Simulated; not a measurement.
A relaxation computed with an electronic-structure code, from input to last step.

```yaml
crystal:
  lattice:
    - [4.4031742003, -4.4031742003, 4.4031742003]
    - [-4.4031742003, 4.4031742003, 4.4031742003]
    - [-4.4031742003, -4.4031742003, -4.4031742003]
  atoms:
    - { symbol: Al, position: [0.25, 0.75, 0.0] }
    - { symbol: Al, position: [0.5, 0.75, 0.75] }
    - { symbol: Al, position: [0.7661340377, 0.747089593, 0.5054358178] }
    - { symbol: Al, position: [-0.0141756033, -0.0044079221, 0.9883161977] }
    - { symbol: Al, position: [0.2464644257, -0.0040050208, 0.7523858607] }
    - { symbol: Al, position: [0.0, 0.75, 0.25] }
    - { symbol: Al, position: [0.75, 0.25, 0.0] }
    - { symbol: Al, position: [0.5, 0.0, 0.5] }
    - { symbol: Al, position: [0.75, 0.0, 0.25] }
    - { symbol: Al, position: [0.0087278658, 0.2507367048, 0.7395929997] }
    - { symbol: Al, position: [0.5, 0.5, 0.0] }
    - { symbol: Al, position: [0.25, 0.25, 0.5] }
    - { symbol: Al, position: [0.75, 0.5, 0.75] }
    - { symbol: Al, position: [0.5, 0.25, 0.25] }
    - { symbol: Al, position: [0.0, 0.5, 0.5] }
    - { symbol: Al, position: [0.25, 0.5, 0.25] }
    - { symbol: "N", position: [0.2338042818, -0.0001644092, -0.011900273] }
    - { symbol: "N", position: [0.5, 0.0, 0.75] }
    - { symbol: "N", position: [0.7536691709, 0.0009019818, 0.50241723] }
    - { symbol: "N", position: [-0.0072316953, 0.2441472564, 0.0018707019] }
    - { symbol: "N", position: [0.2360338568, 0.2558985435, 0.7452048001] }
    - { symbol: "N", position: [0.0, 0.0, 0.25] }
    - { symbol: "N", position: [0.75, 0.5, 0.0] }
    - { symbol: "N", position: [0.5, 0.25, 0.5] }
    - { symbol: "N", position: [0.75, 0.25, 0.25] }
    - { symbol: "N", position: [0.0, 0.5, 0.75] }
    - { symbol: "N", position: [0.5, 0.75, 0.0] }
    - { symbol: "N", position: [0.25, 0.5, 0.5] }
    - { symbol: "N", position: [0.7555623659, 0.7486174483, 0.7420938226] }
    - { symbol: "N", position: [0.5, 0.5, 0.25] }
    - { symbol: "N", position: [-0.0099580104, 0.7385500123, 0.4905008696] }
    - { symbol: "N", position: [0.25, 0.75, 0.25] }
    - { symbol: O, position: [-0.0048967994, -0.0046293564, 0.7479401354] }
  host:
    lattice:
      - [0.0, 2.2015871002, 2.2015871002]
      - [2.2015871002, 0.0, 2.2015871002]
      - [2.2015871002, 2.2015871002, 0.0]
    atoms:
      - { symbol: Al, position: [0.0, 0.0, 0.0] }
      - { symbol: "N", position: [0.75, 0.75, 0.75] }
basis:
  ecutwfc: 420
  xc_grid: 2
kpoints:
  mp_grid: { grid: [2, 2, 2], shift: [0.5, 0.5, 0.5] }
hamiltonian:
  xc: pbe
scf:
  occupations: { method: gaussian, width: 0.01 }
output:
  forces: true
  stress: false
  eigenvalues: true
  charged_corrections:
    defect_position: [0.0, 0.0, 0.75]
    epsilon: [[8.6591, 0.0, 0.0], [0.0, 8.6591, 0.0], [0.0, 0.0, 8.6591]]
relax:
  adjacent_minimum: "off"
  f_tol: 0.025
  max_steps: 45
```

```bash
dft run input.yaml --threads 4 --pin off --max-ram 10240MiB --backend cpu --events-out ev --progress --plain --runs-dir out
```

Method: DFT PBE, scalar-relativistic, plane waves, PAW.

The cell holds a point defect: O interstitial, neutral.

Of 30 frames 6 are shown, positions in Å and forces in eV/Å; the SCF threshold varies from step to step. The mark taken_back stands on steps that the optimiser undid.

```xyz
33
Lattice="4.4032 -4.4032 4.4032 -4.4032 4.4032 4.4032 -4.4032 -4.4032 -4.4032" Properties=species:S:1:pos:R:3:forces:R:3 pbc="T T T" step=1 free_energy_over_end_meV_per_atom=133.57
Al   -2.2016    2.2016    4.4032   -0.0102    0.3171   -0.2250
Al   -4.4032   -2.2016    2.2016    0.5172   -0.0573    0.2289
Al   -2.1417   -2.3094    4.4375   -0.6261    2.1480   -0.6035
Al   -4.3947   -4.3087   -4.4336   -0.8393   -0.7011    0.1483
Al   -2.2100   -4.4157   -2.2453    0.6310    1.7970    0.7394
Al   -4.4032    2.2016    2.2016    0.0571   -0.0040   -0.1744
Al    2.2016   -2.2016    4.4032   -0.0561   -0.0084    0.2084
Al    0.0000   -4.4032    0.0000    0.0260   -0.2519   -0.0822
Al    2.2016   -4.4032    2.2016    0.2266   -0.1530    0.1810
Al   -4.3222   -2.1909   -2.1141   -2.8126    0.8997   -2.8596
Al    0.0000    0.0000    4.4032    0.0322    0.1287   -0.2085
Al   -2.2016   -2.2016    0.0000    0.0500    0.3094    0.0811
Al   -2.2016   -4.4032    2.2016    0.0692   -0.1636    0.0165
Al    0.0000   -2.2016    2.2016   -0.1815    0.4456    0.0371
Al   -4.4032    0.0000    0.0000    0.2662    0.0381    0.0893
Al   -2.2016    0.0000    2.2016    0.3553    0.2079   -0.4105
N     1.0826   -0.9778    1.0812   -0.0114   -4.4226   -0.0999
N    -1.1008   -5.5040   -1.1008   -0.2601    0.2443   -0.3198
N     1.1023   -5.5268    1.1103    0.1624    2.1798   -0.1546
N    -1.1151    1.0986    1.0349   -3.0466    0.4192    1.3692
N    -3.3687   -3.1938   -1.1152    2.3554   -2.9659    4.6459
N    -1.1008   -1.1008   -1.1008    0.2362    0.1693   -0.0598
N     1.1008   -1.1008    5.5040    0.0909    0.4248   -0.0674
N    -1.1008   -3.3024    1.1008    0.1788    0.0023   -0.1233
N     1.1008   -3.3024    3.3024    0.0291    0.0892   -0.6200
N    -5.5040   -1.1008   -1.1008   -0.0482    0.0936    0.1697
N    -1.1008    1.1008    5.5040   -0.2322    0.0813    0.2068
N    -3.3024   -1.1008    1.1008   -0.0653   -0.1338    0.1078
N    -3.2370   -3.2981    3.3556   -0.7003    0.0419   -5.2110
N    -1.1008   -1.1008    3.3024    0.0885   -0.1101    0.0975
N    -5.4556    1.1361    1.0484    3.5983   -1.4370    1.6620
N    -3.3024    1.1008    3.3024    0.0032    0.0711    0.3790
O    -3.2945   -3.2921   -3.3353   -0.0839    0.2998    0.8515
33
Lattice="4.4032 -4.4032 4.4032 -4.4032 4.4032 4.4032 -4.4032 -4.4032 -4.4032" Properties=species:S:1:pos:R:3:forces:R:3 pbc="T T T" step=7 free_energy_over_end_meV_per_atom=48.59
Al   -2.1973    2.2179    4.4143   -0.4382    0.0140    0.3128
Al   -4.4103   -2.2026    2.1529   -0.3532   -0.0551   -0.0461
Al   -2.0914   -2.2956    4.2944    0.0043   -0.2806    0.1452
Al   -4.3791   -4.2604   -4.4072   -0.0347   -0.3028    0.3172
Al   -2.1980   -4.2591   -2.2080   -0.2298   -0.3074   -0.2289
Al   -4.3415    2.2031    2.2091   -0.0220   -0.0609    0.3824
Al    2.1455   -2.1990    4.3829    0.0845   -0.1560   -0.1641
Al   -0.0735   -4.4338   -0.0816    0.3110    0.2274    0.3145
Al    2.2738   -4.4426    2.2770   -0.2037    0.1676   -0.2314
Al   -4.4966   -2.2934   -2.1079   -0.0025   -0.4977   -0.0860
Al    0.0018   -0.0062    4.4600   -0.3289   -0.1185   -0.0889
Al   -2.1964   -2.2038    0.0562    0.5120   -0.0262   -0.0178
Al   -2.1923   -4.4132    2.1497    0.3310   -0.1001   -0.0728
Al    0.0131   -2.1860    2.1935    0.3134    0.1217   -0.3850
Al   -4.3518   -0.0180   -0.0071   -0.0002    0.0647   -0.2411
Al   -2.2597   -0.0133    2.1960    0.2714    0.1204    0.3016
N     1.1052   -1.0452    1.0989    0.1014    0.0652   -0.0095
N    -1.1403   -5.5228   -1.1443    0.0666    0.1307    0.0181
N     1.1070   -5.5391    1.0889    0.0088   -0.6463    0.0540
N    -1.2652    1.1057    1.1069   -0.2926   -0.0171   -0.0576
N    -3.3091   -3.3037   -0.9324   -0.0390    0.0905    0.2701
N    -1.0550   -1.1239   -1.0589   -0.0692    0.1505   -0.0686
N     1.1068   -1.1091    5.5046   -0.0096    0.0502   -0.0375
N    -1.0284   -3.3256    1.0984   -0.3877   -0.0252   -0.0349
N     1.1021   -3.3307    3.2358    0.0131    0.0109    0.3119
N    -5.5130   -1.0892   -1.0916   -0.0016   -0.0536    0.0617
N    -1.1660    1.0734    5.5166    0.4226    0.0509   -0.0731
N    -3.3053   -1.1106    1.1007   -0.0299   -0.0817   -0.0368
N    -3.2722   -3.2922    3.1290   -0.1303   -0.0507   -0.2695
N    -1.0805   -1.0776    3.2816   -0.0028   -0.1443    0.0428
N    -5.3240    1.1064    1.0844    0.2388   -0.0456   -0.0039
N    -3.2953    1.0807    3.3676   -0.0665   -0.0636   -0.3366
O    -3.2915   -2.9932   -3.3028   -0.0362    1.7684   -0.0423
33
Lattice="4.4032 -4.4032 4.4032 -4.4032 4.4032 4.4032 -4.4032 -4.4032 -4.4032" Properties=species:S:1:pos:R:3:forces:R:3 pbc="T T T" step=13 free_energy_over_end_meV_per_atom=8.01
Al   -2.1951    2.1914    4.4141   -0.1888   -0.1614    0.1471
Al   -4.3537   -2.2335    2.2059   -0.5273    0.1107    0.1991
Al   -2.1235   -2.3219    4.3204   -0.0857   -0.0320    0.2336
Al   -4.3944   -4.4532   -4.4072   -0.4036    0.1317   -0.1643
Al   -2.2072   -4.4400   -2.1948    0.3901    0.0176    0.2521
Al   -4.3953    2.1768    2.1590   -0.1685   -0.1050    0.3694
Al    2.1920   -2.2419    4.4463    0.3017   -0.0244   -0.4313
Al   -0.0137   -4.3029   -0.0666   -0.8131    0.0292   -0.5243
Al    2.2706   -4.3225    2.2308    0.4001    0.0971    0.6102
Al   -4.5707   -2.4331   -2.0392   -0.0179   -0.9515   -0.0349
Al   -0.0251   -0.0807    4.4464   -0.0931    0.0463    0.2278
Al   -2.2496   -2.2448    0.0071    0.4966   -0.0200   -0.1541
Al   -2.1878   -4.4597    2.1718    0.1081    0.1821   -0.3476
Al    0.0166   -2.2279    2.1912    0.0483   -0.2105   -0.0659
Al   -4.3747   -0.0648   -0.0128    0.2591    0.3608    0.0829
Al   -2.2372   -0.0855    2.2220   -0.1915    0.1592    0.0404
N     1.1086   -1.1258    1.1015    0.0760    0.0844   -0.0836
N    -1.0666   -5.5463   -1.0609   -0.1028    0.0919   -0.1429
N     1.3044   -5.0683    0.8930    0.7269   -0.8841   -0.4164
N    -1.1907    0.9730    1.1078    0.2171    0.0861    0.1198
N    -3.3222   -3.4291   -1.0053   -0.0749    0.2446   -0.2757
N    -1.1305   -1.1588   -1.1300    0.0537    0.1846    0.1128
N     1.1059   -1.1420    5.5076   -0.0354   -0.0368    0.0338
N    -1.1053   -3.3051    1.0944   -0.1793   -0.0068    0.0962
N     1.1079   -3.3142    3.3123   -0.0901    0.0184    0.1413
N    -5.4963   -1.1382   -1.1074    0.1345    0.0822   -0.1308
N    -1.0679    1.1284    5.5130    0.2442    0.1552   -0.2578
N    -3.3083   -1.1481    1.1014   -0.0021   -0.0282   -0.0244
N    -3.2848   -3.3931    3.2346    0.0598    0.0971    0.3395
N    -1.0781   -1.1577    3.2816    0.0524   -0.0288   -0.0344
N    -5.4389    1.0174    1.0911   -0.2690    0.0564   -0.1107
N    -3.2835    1.1362    3.2716    0.1002    0.1540   -0.2535
O    -3.3831   -2.0866   -3.2433   -0.4258    0.0999    0.4467
33
Lattice="4.4032 -4.4032 4.4032 -4.4032 4.4032 4.4032 -4.4032 -4.4032 -4.4032" Properties=species:S:1:pos:R:3:forces:R:3 pbc="T T T" step=18 free_energy_over_end_meV_per_atom=0.33 taken_back
Al   -2.2119    2.1978    4.4161    0.0034    0.0108   -0.0017
Al   -4.3791   -2.2240    2.2036    0.0014    0.0085    0.0002
Al   -2.1522   -2.2784    4.3568    0.0771   -0.0302   -0.0734
Al   -4.4069   -4.4267   -4.4020   -0.0078   -0.0116   -0.0028
Al   -2.2006   -4.4266   -2.1956    0.0056   -0.0099    0.0054
Al   -4.4024    2.1788    2.1804   -0.0001    0.0042   -0.0040
Al    2.2063   -2.2427    4.4270   -0.0086    0.0015   -0.0079
Al   -0.0197   -4.3292   -0.0891   -0.0413    0.0193   -0.0139
Al    2.2932   -4.3289    2.2229    0.0093    0.0163    0.0378
Al   -4.6131   -2.5070   -1.9893   -0.0598   -0.0217    0.0569
Al   -0.0169   -0.0986    4.4544    0.0122   -0.0111   -0.0068
Al   -2.2234   -2.2432   -0.0028    0.0082    0.0031    0.0093
Al   -2.1898   -4.4429    2.1734   -0.0009   -0.0021   -0.0075
Al    0.0278   -2.2383    2.1761   -0.0020   -0.0022    0.0020
Al   -4.3719   -0.0403   -0.0096    0.0064   -0.0001    0.0031
Al   -2.2499   -0.0984    2.2208    0.0081   -0.0092   -0.0143
N     1.1098   -1.1132    1.0939    0.0018    0.0099   -0.0012
N    -1.0824   -5.5406   -1.0819    0.0061   -0.0076    0.0012
N     1.4010   -5.1326    0.8020    0.0111    0.0489   -0.0126
N    -1.2013    0.9661    1.1117    0.0203    0.0208   -0.0058
N    -3.3117   -3.4385   -0.9974    0.0112    0.0203   -0.0176
N    -1.1175   -1.1377   -1.1171    0.0001   -0.0019   -0.0082
N     1.1113   -1.1529    5.5174   -0.0056   -0.0090    0.0052
N    -1.0942   -3.3260    1.0857    0.0016   -0.0026    0.0073
N     1.1183   -3.3262    3.2979   -0.0055   -0.0009   -0.0047
N    -5.4971   -1.1318   -1.1053   -0.0007    0.0063    0.0007
N    -1.0562    1.1335    5.4892   -0.0301   -0.0303   -0.0045
N    -3.3127   -1.1530    1.0928   -0.0052   -0.0098    0.0039
N    -3.2924   -3.3590    3.2616   -0.0023    0.0061    0.0199
N    -1.0563   -1.1674    3.2604   -0.0117    0.0162    0.0125
N    -5.4594    1.0433    1.0931   -0.0196    0.0063    0.0017
N    -3.2847    1.1330    3.2608    0.0018   -0.0312    0.0328
O    -3.4423   -2.0513   -3.1503    0.0155   -0.0070   -0.0129
33
Lattice="4.4032 -4.4032 4.4032 -4.4032 4.4032 4.4032 -4.4032 -4.4032 -4.4032" Properties=species:S:1:pos:R:3:forces:R:3 pbc="T T T" step=24 free_energy_over_end_meV_per_atom=0.31
Al   -2.2133    2.1960    4.4167    0.0075    0.0053   -0.0074
Al   -4.3787   -2.2229    2.2033    0.0025    0.0025    0.0042
Al   -2.1502   -2.2781    4.3578    0.0141    0.0268   -0.0088
Al   -4.4090   -4.4284   -4.4034    0.0109   -0.0021    0.0097
Al   -2.2023   -4.4279   -2.1980   -0.0038   -0.0072   -0.0088
Al   -4.4025    2.1762    2.1804   -0.0068    0.0037    0.0002
Al    2.2037   -2.2428    4.4241   -0.0120    0.0060    0.0028
Al   -0.0285   -4.3297   -0.0928   -0.0019    0.0028    0.0102
Al    2.2927   -4.3277    2.2185   -0.0094   -0.0066   -0.0008
Al   -4.6147   -2.5059   -1.9883   -0.0216   -0.0030    0.0198
Al   -0.0161   -0.1013    4.4535   -0.0017    0.0205    0.0019
Al   -2.2248   -2.2446   -0.0063   -0.0006    0.0056    0.0061
Al   -2.1938   -4.4416    2.1758    0.0119   -0.0060    0.0024
Al    0.0259   -2.2402    2.1745    0.0012    0.0045    0.0031
Al   -4.3717   -0.0419   -0.0102   -0.0010   -0.0029   -0.0091
Al   -2.2475   -0.0978    2.2172   -0.0032    0.0123    0.0092
N     1.1074   -1.1151    1.0926   -0.0008    0.0066   -0.0056
N    -1.0861   -5.5422   -1.0850   -0.0011   -0.0019   -0.0016
N     1.3981   -5.1249    0.7916   -0.0363   -0.0761    0.0106
N    -1.1970    0.9721    1.1082   -0.0191    0.0015    0.0151
N    -3.3120   -3.4430   -0.9986   -0.0158    0.0054    0.0148
N    -1.1183   -1.1371   -1.1199   -0.0004   -0.0079   -0.0047
N     1.1101   -1.1540    5.5194    0.0037   -0.0102   -0.0095
N    -1.0981   -3.3268    1.0859   -0.0134    0.0076   -0.0047
N     1.1168   -3.3286    3.2950   -0.0016    0.0085    0.0134
N    -5.5002   -1.1315   -1.1045   -0.0059   -0.0039    0.0042
N    -1.0540    1.1337    5.4887    0.0056   -0.0061   -0.0080
N    -3.3110   -1.1534    1.0916    0.0025   -0.0052   -0.0014
N    -3.2945   -3.3550    3.2690   -0.0004   -0.0047   -0.0172
N    -1.0561   -1.1663    3.2590   -0.0031   -0.0172    0.0035
N    -5.4583    1.0408    1.0916    0.0182   -0.0030    0.0026
N    -3.2856    1.1295    3.2618    0.0055   -0.0074   -0.0027
O    -3.4089   -2.0422   -3.1112    0.0760    0.0518   -0.0434
33
Lattice="4.4032 -4.4032 4.4032 -4.4032 4.4032 4.4032 -4.4032 -4.4032 -4.4032" Properties=species:S:1:pos:R:3:forces:R:3 pbc="T T T" step=30 free_energy_over_end_meV_per_atom=0.00
Al   -2.2160    2.1836    4.4160    0.0005    0.0023    0.0011
Al   -4.3763   -2.2184    2.2044   -0.0020    0.0017   -0.0016
Al   -2.1500   -2.2640    4.3720    0.0027   -0.0057   -0.0049
Al   -4.4120   -4.4354   -4.4089   -0.0053    0.0038    0.0035
Al   -2.2125   -4.4345   -2.2130    0.0021    0.0007    0.0031
Al   -4.4024    2.1680    2.1799    0.0015    0.0035    0.0005
Al    2.1918   -2.2446    4.4098    0.0028   -0.0018    0.0018
Al   -0.0664   -4.3340   -0.1060   -0.0098    0.0035   -0.0016
Al    2.2810   -4.3406    2.1867    0.0018    0.0028    0.0116
Al   -4.6114   -2.4988   -1.9930   -0.0062   -0.0037   -0.0028
Al   -0.0148   -0.1048    4.4516    0.0041   -0.0019    0.0008
Al   -2.2320   -2.2443   -0.0230    0.0025   -0.0018    0.0007
Al   -2.2038   -4.4388    2.1862    0.0002    0.0015   -0.0048
Al    0.0181   -2.2468    2.1685   -0.0035   -0.0026    0.0026
Al   -4.3739   -0.0503   -0.0186    0.0029   -0.0003   -0.0011
Al   -2.2395   -0.0927    2.2113    0.0038    0.0016   -0.0080
N     1.0986   -1.1254    1.0839    0.0016   -0.0011   -0.0008
N    -1.1065   -5.5474   -1.1021   -0.0009    0.0006   -0.0033
N     1.3674   -5.1223    0.7428    0.0090    0.0030   -0.0073
N    -1.1795    0.9964    1.0981   -0.0044   -0.0037   -0.0014
N    -3.3170   -3.4608   -1.0022    0.0003    0.0006    0.0000
N    -1.1140   -1.1331   -1.1296    0.0044    0.0017    0.0033
N     1.1086   -1.1583    5.5218    0.0009   -0.0011    0.0017
N    -1.1170   -3.3264    1.0831   -0.0003    0.0021    0.0005
N     1.1123   -3.3432    3.2795   -0.0005    0.0024    0.0001
N    -5.5127   -1.1369   -1.1039   -0.0037    0.0019    0.0046
N    -1.0419    1.1326    5.4887   -0.0086   -0.0070   -0.0024
N    -3.3038   -1.1508    1.0864   -0.0014   -0.0006   -0.0004
N    -3.2987   -3.3391    3.2966    0.0009   -0.0029   -0.0041
N    -1.0547   -1.1677    3.2570   -0.0040    0.0008    0.0047
N    -5.4516    1.0316    1.0836    0.0034   -0.0036    0.0006
N    -3.2900    1.1145    3.2631    0.0034   -0.0020    0.0045
O    -3.2577   -1.9696   -2.9129    0.0017    0.0051   -0.0011
```

Time: 82 s on 4 threads of Oxide Virtual Turin-like Processor (Zen 5) (shared host), peak memory 0.98 GiB.